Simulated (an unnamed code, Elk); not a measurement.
# AgI: computed DOS

```
CELL_PARAMETERS angstrom
4.58000 0.00000 0.00000
0.00000 4.58000 0.00000
0.00000 0.00000 6.00000
ATOMIC_POSITIONS crystal
Ag 0.00000 0.00000 0.00000
Ag 0.50000 0.50000 0.00000
I 0.50000 0.00000 0.30000
I 0.00000 0.50000 0.70000
```

The cell is COD entry 1509387, as deposited and not checked against the literature; nothing was relaxed.

Spin–orbit coupling is left out, though it moves levels of the heavy atoms by tenths of an eV or more.

The calculation used Elk 11.2.3 with local patches, DFT, PBE, all-electron APW+lo, Dirac cores, scalar-relativistic bands.

Numerical set-up: a Γ-centred 5×5×4 k mesh, Fermi–Dirac smearing of 0.0136 eV, R·Kmax = 8 on the mean sphere radius, lmax = 10, no spin polarisation; the unnamed code's LAPW agrees with Elk's plain run of this crystal within 0.15 eV in the gap (where the two part, Elk's levels and gaps are left out).

States per eV and cell, averaged over 0.4 eV, from -4.9 to 3.8 eV, with energies (bin centres) from the valence-band top; empty bins are left out. The partial columns, the largest 3 alone, are parts inside the muffin-tin spheres by angular momentum, or the part between the spheres (interstitial), summed over atoms of an element.

```
E (eV)  total   Ag d  interstitial   I p
  -4.8   1.41   0.52          0.45  0.32
  -4.4   7.30   2.92          2.22  1.65
  -4.0  10.67   5.91          2.39  1.94
  -3.6  12.02   7.86          2.08  1.72
  -3.2  12.10   9.50          1.49  0.86
  -2.8  12.62  10.31          1.35  0.65
  -2.5   4.57   2.95          0.80  0.61
  -2.1   2.15   0.98          0.53  0.53
  -1.7   3.81   1.56          0.94  1.16
  -1.3   5.80   2.15          1.42  2.00
  -0.9   5.76   1.84          1.40  2.32
  -0.5   3.98   1.15          0.93  1.78
  -0.1   0.82   0.23          0.18  0.40
   0.2   0.01   0.00          0.00  0.01
   1.4   0.01   0.00          0.00  0.00
   1.8   0.07   0.00          0.03  0.01
   2.2   0.27   0.00          0.13  0.06
   2.6   1.10   0.01          0.49  0.26
   2.9   2.37   0.04          1.04  0.54
   3.3   3.13   0.09          1.35  0.58
   3.7   3.02   0.09          1.25  0.50
```

Which of the resolved shells contributes most in the top eV of the valence band?

I p, with 44 % of all states there; Ag d follows with 29 %.

Where is the centre of the filled Ag d states between -15 eV and the top of the filled states?

-3.03 eV from the valence-band top.

Wall-clock with 4 atoms in the input: unnamed code, 39 s on one thread of Intel Xeon 6975P-C (Granite Rapids). Time covers all that its run computed. Some hosts were shared, and the unnamed code was a development build.
